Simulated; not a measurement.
# TiRh (P4/mmm): further runs

One crystal, TiRh, is run at these levels: PBE; tasks: electron localisation function, single point.

All numbers are computed with an electronic-structure code; they aren't measurements. Logs are shortened: lines on timing, memory, paths and dates and some standing lists are left out, and cuts for length are marked.

### Step 1. The crystal as given

It takes space group P4/mmm (No. 123, tetragonal). Conventional cell: a = 2.988 Å, b = 2.988 Å, c = 3.350 Å, α = 90.00°, β = 90.00°, γ = 90.00°. Rh (site symmetry 4/mmm) has 8 Ti at 2.70 Å and 4 Rh at 2.99 Å as nearest neighbours. Ti (site symmetry 4/mmm) has 8 Rh at 2.70 Å and 4 Ti at 2.99 Å as nearest neighbours.

### Step 2. Electron localisation function, PBE (volume scaled by 0.92)

Input file input.yaml:

```yaml
crystal:
  lattice:
    - [2.90609541, 0.0, 0.0]
    - [0.0, 2.90609541, 0.0]
    - [0.0, 0.0, 3.25817257]
  atoms:
    - { symbol: Rh, position: [0.0, 0.0, 0.0] }
    - { symbol: Ti, position: [0.5, 0.5, 0.5] }
hamiltonian:
  xc: pbe
  pseudopotentials: { kind: paw }
kpoints:
  mp_grid: { grid: [9, 9, 8] }
scf:
  occupations: { method: methfessel_paxton, width: 0.2 }
output:
  forces: true
  stress: true
  eigenvalues: true
  write_density: true
  write_potential: true
  elf: true
  volumetric_format: npy
```

Potentials or basis: built-in PAW.

Run with:

```bash
dft run input.yaml --threads 2 --pin off --max-ram 5632MiB --backend cpu --events-out ev --progress --plain --runs-dir out
```

Output:

```text
Warning: RAYON_NUM_THREADS=2 ignored (pool sized by the plan → 2); use --threads N
Engine: dft, aarch64-unknown-linux-gnu
Pseudopotentials: kind: paw
Pseudopotential: Rh, paw, valence charge 17, recommended cutoff 420 eV (normal), Rh.paw
Pseudopotential: Ti, paw, valence charge 12, recommended cutoff 420 eV (normal), Ti.paw
Functional definition: PBE
  parameter kappa = 0.804
  parameter beta = 0.06672455060314922
  exchange = pbe_x(kappa = kappa, mu = beta*pi^2/3)
  correlation = pbe_c(beta = beta)
Crystal: 2 atoms, lattice volume = 27.517 Å³
Basis set: ecut = 420 eV, 535 PW (Γ), exchange–correlation on 40×40×48 points (8 copies of the dense FFT grid, shifted against one another)
Bands: 19, of which v1, the nominal top of the filled ones, is band 15 counted from 1 (14 counted from 0)
Symmetry: 16 space group operations
Space group: P4/mmm (ITA 123), of the structure as read, at distance tolerance 3.0e-5 Å
k-points: 75 of 648
Non-local potential: Rh, projectors of the file, l = 0: 3, l = 1: 2, l = 2: 2, l = 3: 1
Non-local potential: Ti, projectors of the file, l = 0: 3, l = 1: 2, l = 2: 3, l = 3: 1
PAW form: soft (Blöchl's): semilocal exchange-correlation on the pseudo side does not see the compensation charge
PAW one-centre angular grid: Rh, 590 points (default); XC on 64 Gauss nodes
PAW one-centre angular grid: Ti, 590 points (default); XC on 64 Gauss nodes
Initial density: superposition of atomic densities (neutral atoms: chi_scale 0, normalization atom), corrected by the library's trained network
Initial wavefunctions: pseudopotential atomic-orbital guess
Functional: x = pbe(κ = 0.804, μ = 0.2195149727645171), c = pbe(β = 0.06672455060314922)
SCF iter   1: F=—  HF=-8903.892787 eV  |F-HF|=—  |Δ(HF+E_count)|=         —  Δρ=4.83e-3  dr2=2.64e-3  ethr=1.77e-3  ⟨swp⟩=4.2  Hψ=5398  notcnv=0
preconditioner: auto → none  [metal: Δε(μ)=0.012 eV  Ē_g=5.099 eV  σ=0.200 eV  W_gap=0.05  n_scr=6 (ndim 8)  ℏωp=25.5 eV  f_vac=0.000  D(μ)=2.44/eV (n_scr^D=28)  sad-step TF]
SCF iter   2: F=—  HF=-8903.893075 eV  |F-HF|=—  |Δ(HF+E_count)|=   2.88e-4  S|Δr|=    0.00e0  Δρ=2.34e-3  dr2=7.34e-4  ethr=9.09e-6  ⟨swp⟩=2.1  Hψ=2473  notcnv=0
SCF iter   3: F=—  HF=-8903.892962 eV  |F-HF|=—  |Δ(HF+E_count)|=   1.13e-4  S|Δr|=    0.00e0  Δρ=2.34e-4  dr2=5.15e-6  ethr=2.53e-6  ⟨swp⟩=2.3  Hψ=2073  notcnv=0
SCF iter   4: F=—  HF=-8903.892952 eV  |F-HF|=—  |Δ(HF+E_count)|=   9.26e-6  S|Δr|=    0.00e0  Δρ=5.25e-5  dr2=5.45e-7  ethr=1.78e-8  ⟨swp⟩=2.0  Hψ=2355  notcnv=0
SCF iter   5: F=-8903.892952 eV  HF=-8903.892952 eV  |F-HF|=6.19e-9  |Δ(HF+E_count)|=   9.05e-8  S|Δr|=    0.00e0  Δρ=9.47e-6  dr2=1.33e-8  ethr=3.45e-10  ⟨swp⟩=8.7  Hψ=9252  notcnv=0
SCF 1 converged in 5 iterations: F = -8903.892952 eV  dr2 = 1.33e-8
SCF converged after 5 iterations
Stability not checked: this state was not tested for a lower state beside it, because cold or Methfessel-Paxton smearing, or corrected tetrahedra, fill the levels in a way that the test cannot read (fill_not_monotonic; see scf.lower_state_search)
Free energy (F): -8903.892952 eV
Harris-Foulkes:  -8903.892952 eV  (|F-HF|=6.19e-9)
Internal energy: -8903.892352 eV  (E = F + TS)
E sigma→0 (E₀):  -8903.892802 eV
Entropy (-TS):   -0.000600 eV (-0.300 meV/atom)
Fermi energy:    20.420071 eV
--- Per-component energies (eV) ---
  E_band       = -208.376206
  E_kinetic    = 851.933508
  E_local      = -2327.851517  (includes V_loc(G=0)·N_el)
  E_nonlocal   = 361.644671
  E_hartree    = 876.249900
  E_xc         = -322.269188
  E_vxc        = -404.435713  (∫ρ·V_xc dr)
  E_paw        = -4634.593724  (= ΣΔE_a)
  E_vpaw       = -442.162214  (= ΣTr[D̂ρ^β])
  E_aug_tail   = 0.000951  (compensation charges beyond the density's cutoff)
  E_ewald      = -3709.006953
  E_smearing   = -0.000600  (= −TS)
  E_closure    = -0.000000  (closes the sum)
  Σ components = -8903.892952   (vs F -8903.892952, Δ=0.00e0)
--- Forces (eV/Å), atoms counted from 1 ---
  atom   1  Rh    -0.00000000    -0.00000000     0.00000000
  atom   2  Ti     0.00000000    -0.00000000     0.00000000
  max |Σ_I F_I| component: 4.46e-29 eV/Å
--- Stress (GPa, compression-positive) ---
       18.587036       0.000000       0.000000
        0.000000      18.587036       0.000000
        0.000000       0.000000      21.963487
  P = ⅓ Tr σ = 19.7125 GPa (197.125 kbar)
--- Band table (eV; the first three rows and the last of 75) ---
  k-point 0: bands = ["-58.6526", "-36.8978", "-26.5381", "-26.4939", "-26.4939", "-13.1009", "-12.9764", "-12.9764", "12.6155", "14.5963", "14.7344", "17.7115", "17.7115", "18.4673", "20.7448", "21.7709", "23.2242", "23.3464", "23.3464"]
  k-point 1: bands = ["-58.6521", "-36.8973", "-26.5430", "-26.4928", "-26.4928", "-13.1248", "-12.9774", "-12.9774", "12.8950", "14.7782", "14.8489", "17.7328", "17.7328", "18.5261", "20.5083", "21.7270", "22.9662", "22.9662", "23.1242"]
  k-point 2: bands = ["-58.6510", "-36.8962", "-26.5549", "-26.4904", "-26.4904", "-13.1820", "-12.9798", "-12.9798", "13.6579", "15.1631", "15.2688", "17.7976", "17.7976", "18.6783", "19.9120", "21.4878", "22.1810", "22.1810", "22.8741"]
  k-point 74: bands = ["-58.6220", "-36.8064", "-26.6467", "-26.6459", "-26.5502", "-13.3048", "-13.3030", "-13.1777", "15.7837", "16.1567", "16.2354", "18.2431", "18.4318", "18.5472", "19.3306", "20.2254", "22.8527", "23.4153", "28.8390"]
```

Run time: 1.6 s. Hardware: 2 threads of Arm Neoverse V1, shared host; peak memory 0.33 GiB.

Results:

| Item | Value |
| --- | --- |
| Free energy | -8903.8930 eV |
| Pressure | 19.7 GPa |
| Band gap on the k mesh | none (metal or under the smearing width) |

Levels at points of the mesh, in eV from the Fermi level:
```csv
k point,band 11,band 12,band 13,band 14,band 15,band 16,band 17,band 18
"(0.00, 0.00, 0.00)",-5.69,-2.71,-2.71,-1.95,0.32,1.35,2.80,2.93
"(0.00, 0.00, -0.50)",-4.02,-2.49,-2.49,-1.49,-1.49,-0.39,0.81,0.81
```

Caveat: so large a pressure means that the cell lies far from this level's equilibrium, or that cutoff or potentials fall short.

### Step 3. Single point, PBE

Input file input.yaml:

```yaml
crystal:
  lattice:
    - [2.988, 0.0, 0.0]
    - [0.0, 2.988, 0.0]
    - [0.0, 0.0, 3.35]
  atoms:
    - { symbol: Rh, position: [0.0, 0.0, 0.0] }
    - { symbol: Ti, position: [0.5, 0.5, 0.5] }
hamiltonian:
  xc: pbe
  pseudopotentials: { kind: paw }
kpoints:
  mp_grid: { grid: [9, 9, 8] }
scf:
  occupations: { method: gaussian, width: 0.02 }
output:
  forces: true
  stress: true
  eigenvalues: true
```

Potentials or basis: built-in PAW.

Run with:

```bash
dft run input.yaml --threads 2 --pin off --max-ram 5632MiB --backend cpu --events-out ev --progress --plain --runs-dir out
```

Run time: 1.2 s. Hardware: 2 threads of Arm Neoverse V1, shared host; peak memory 0.33 GiB.

The run converged. Its results:

```yaml
Free_energy: -8904.0340 eV
Pressure: 0.5 GPa
Band_gap_on_the_k_mesh: none (metal or under the smearing width)
```

Stress tensor (GPa, compression positive):
```
-0.77  0.00  0.00
 0.00 -0.77  0.00
 0.00  0.00  3.12
```

Levels at points of the mesh, in eV from the Fermi level:
| k point | band 11 | band 12 | band 13 | band 14 | band 15 | band 16 | band 17 | band 18 |
| --- | --- | --- | --- | --- | --- | --- | --- | --- |
| (0.00, 0.00, 0.00) | -5.05 | -2.42 | -2.42 | -1.76 | 0.32 | 1.23 | 2.51 | 2.61 |
| (0.00, 0.00, -0.50) | -3.82 | -2.24 | -2.24 | -1.36 | -1.24 | -0.42 | 0.77 | 0.77 |

### Step 4. Single point, PBE

Edit input.yaml of step 3 so:

```diff
@@ -14,3 +14,3 @@
 scf:
-  occupations: { method: gaussian, width: 0.02 }
+  occupations: { method: gaussian, width: 0.05 }
 output:
```

Run with:

```bash
dft run input.yaml --threads 2 --pin off --max-ram 5632MiB --backend cpu --events-out ev --progress --plain --runs-dir out
```

It took 1.2 s on 2 threads of Arm Neoverse V1, shared host; peak memory 0.33 GiB.

Results (log left out):

```
Free energy            : -8904.0352 eV
Pressure               : 0.5 GPa
Band gap on the k mesh : none (metal or under the smearing width)
```

Stress tensor (GPa, compression positive):
```
-0.74  0.00  0.00
 0.00 -0.74  0.00
 0.00  0.00  3.02
```

Levels at points of the mesh, in eV from the Fermi level:
| k point | band 12 | band 13 | band 14 | band 15 | band 16 | band 17 |
| --- | --- | --- | --- | --- | --- | --- |
| (0.00, 0.00, 0.00) | -2.42 | -2.42 | -1.77 | 0.32 | 1.23 | 2.51 |
| (0.00, 0.00, -0.50) | -2.24 | -2.24 | -1.36 | -1.24 | -0.43 | 0.77 |

### Step 5. The runs side by side

```tsv
task	cell	smearing	gap on the mesh (eV)	pressure (GPa)
electron localisation function	volume scaled by 0.92	methfessel-paxton 0.2 eV	none	19.7
single point	as given	gaussian 0.02 eV	none	0.5
single point	as given	gaussian 0.05 eV	none	0.5
```

Alike in all rows: level PBE; potentials or basis built-in PAW; no spin polarisation; k mesh 9 × 9 × 8; cutoff (eV) 420.

Caveats: so large a pressure means that the cell lies far from this level's equilibrium, or that cutoff or potentials fall short (some runs).

Absolute energies hang on the potentials; compare differences alone.
